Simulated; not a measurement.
Input of a run:

Contents of input.yaml:

```yaml
crystal:
  lattice:
    - [3.1967, 0.0, 0.0]
    - [-1.59835, 2.7684234083, 0.0]
    - [0.0, 0.0, 5.0578]
  atoms:
    - { symbol: Hf, position: [0.6666666667, 0.3333333333, 0.75] }
    - { symbol: Hf, position: [0.3333333333, 0.6666666667, 0.25] }
hamiltonian:
  xc: rpbe
  pseudopotentials: { kind: paw }
  dispersion: d3bj
kpoints:
  mp_grid: { grid: [10, 10, 5] }
scf:
  occupations: { method: fermi_dirac, width: 0.05 }
output:
  forces: true
  stress: true
  write_density: true
  write_potential: true
  elf: true
  volumetric_format: npy
relax:
  f_tol: 0.01
  max_steps: 40
  cell: { stress_tol: 0.05 }
```

Potentials or basis: built-in PAW.

Run with:

```bash
$ dft run input.yaml --threads 2 --pin off --max-ram 5632MiB --backend cpu --events-out ev --progress --plain --runs-dir out
```

(1) Predict the relaxed cell.

(2) Estimate the space group after relaxing (to 0.05 Å).

(3) What does it give for the relaxed volume?

Results:

(1) a = 2.967 Å, b = 2.967 Å, c = 4.749 Å, α = 90.00°, β = 90.00°, γ = 120.00°.

(2) P6_3/mmc (No. 194).

(3) 18.10 Å³/atom.

Caveat: the volume moved by over 15 %; the volume moved by -19 % from the deposited cell, more than functionals usually miss; pairwise dispersion overbinds metals, which lowers pressure and volume; the PAW data sets come from PBE, with cores solved anew for the run's functional, which leaves a small shift of forces and pressure.

The RPBE+D3(BJ) cell relaxation behind this (2 atoms in its input) needed 20 s of wall time on 2 threads of Intel Xeon at 2.5 GHz (Skylake/Cascade Lake), with a peak memory of 0.41 GiB. The host was shared, so the time is rough. The program was a development build.
